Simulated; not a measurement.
Geometry optimisation: input, command and trajectory.

```yaml
crystal:
  lattice:
    - [-3.2385, 3.2385, 2.6205]
    - [3.2385, -3.2385, 2.6205]
    - [3.2385, 3.2385, -2.6205]
  atoms:
    - { symbol: Zr, position: [0.1629, 0.6629, 0.8258] }
    - { symbol: Zr, position: [0.6629, 0.8371, 0.5] }
    - { symbol: Zr, position: [0.8371, 0.3371, 0.1742] }
    - { symbol: Zr, position: [0.3371, 0.1629, 0.5] }
    - { symbol: Ni, position: [0.75, 0.75, 0.0] }
    - { symbol: Ni, position: [0.25, 0.25, 0.0] }
basis:
  ecutwfc: 420
kpoints:
  mp_grid: { grid: [10, 10, 10] }
hamiltonian:
  xc: pbe
scf:
  occupations: { method: gaussian, width: 0.1 }
output:
  forces: true
  stress: true
  eigenvalues: true
relax:
  adjacent_minimum: "off"
  f_tol: 0.005
  max_steps: 80
  cell: { stress_tol: 0.05 }
```

```bash
dft run input.yaml --threads 1 --pin off --max-ram 2560MiB --backend cpu --events-out ev --progress --plain --runs-dir out
```

Computed with DFT PBE, scalar-relativistic, plane waves, PAW.

Of 5 frames 4 are shown, positions in Å and forces in eV/Å; the SCF threshold varies from step to step. Steps run on the plane waves of an earlier cell, with a Pulay correction in the pressure. The basis is chosen afresh for the last frame, the zero of the energies, and at times for earlier ones too; energy and pressure step there, also at an unchanged geometry. The mark taken_back stands on steps that the optimiser undid.

```xyz
6
Lattice="-3.2385 3.2385 2.6205 3.2385 -3.2385 2.6205 3.2385 3.2385 -2.6205" Properties=species:S:1:pos:R:3:forces:R:3 pbc="T T T" step=1 free_energy_over_end_meV_per_atom=0.46 pressure_GPa=0.84
Zr    4.2936    1.0551    0.0000    0.0248    0.0248    0.0000
Zr    2.1834    1.0551    2.6205   -0.0248    0.0248    0.0000
Zr   -1.0551    2.1834    2.6205   -0.0248   -0.0248    0.0000
Zr    1.0551    2.1834    0.0000    0.0248   -0.0248    0.0000
Ni    0.0000    0.0000    3.9308    0.0000    0.0000    0.0000
Ni    0.0000    0.0000    1.3102    0.0000    0.0000    0.0000
6
Lattice="-3.2697 3.2697 2.6257 3.2697 -3.2697 2.6257 3.2697 3.2697 -2.6257" Properties=species:S:1:pos:R:3:forces:R:3 pbc="T T T" step=2 free_energy_over_end_meV_per_atom=3.22 pressure_GPa=-1.47 taken_back
Zr    4.3548    1.0851    0.0000   -0.1501   -0.1501    0.0000
Zr    2.1846    1.0851    2.6257    0.1501   -0.1501    0.0000
Zr   -1.0851    2.1846    2.6257    0.1501    0.1501    0.0000
Zr    1.0851    2.1846    0.0000   -0.1501    0.1501    0.0000
Ni    0.0000    0.0000    3.9385    0.0000    0.0000    0.0000
Ni    0.0000    0.0000    1.3128    0.0000    0.0000    0.0000
6
Lattice="-3.2495 3.2495 2.6210 3.2495 -3.2495 2.6210 3.2495 3.2495 -2.6210" Properties=species:S:1:pos:R:3:forces:R:3 pbc="T T T" step=3 free_energy_over_end_meV_per_atom=0.03 pressure_GPa=0.01
Zr    4.3115    1.0620    0.0000   -0.0074   -0.0074    0.0000
Zr    2.1874    1.0620    2.6210    0.0074   -0.0074    0.0000
Zr   -1.0620    2.1874    2.6210    0.0074    0.0074    0.0000
Zr    1.0620    2.1874    0.0000   -0.0074    0.0074    0.0000
Ni    0.0000    0.0000    3.9315    0.0000    0.0000    0.0000
Ni    0.0000    0.0000    1.3105    0.0000    0.0000    0.0000
6
Lattice="-3.2501 3.2501 2.6200 3.2501 -3.2501 2.6200 3.2501 3.2501 -2.6200" Properties=species:S:1:pos:R:3:forces:R:3 pbc="T T T" step=5 free_energy_over_end_meV_per_atom=0.00 pressure_GPa=-0.01
Zr    4.3117    1.0615    0.0000   -0.0015   -0.0015    0.0000
Zr    2.1886    1.0615    2.6200    0.0015   -0.0015    0.0000
Zr   -1.0615    2.1886    2.6200    0.0015    0.0015    0.0000
Zr    1.0615    2.1886    0.0000   -0.0015    0.0015    0.0000
Ni    0.0000    0.0000    3.9300    0.0000    0.0000    0.0000
Ni    0.0000    0.0000    1.3100    0.0000    0.0000    0.0000
```

Spin polarisation was left out, and a magnetic state may lie lower.

Timing: the PBE cell relaxation behind this (6 atoms in its input) took 1.9 min (wall time) on one thread (processor not recorded). The program was a development build.
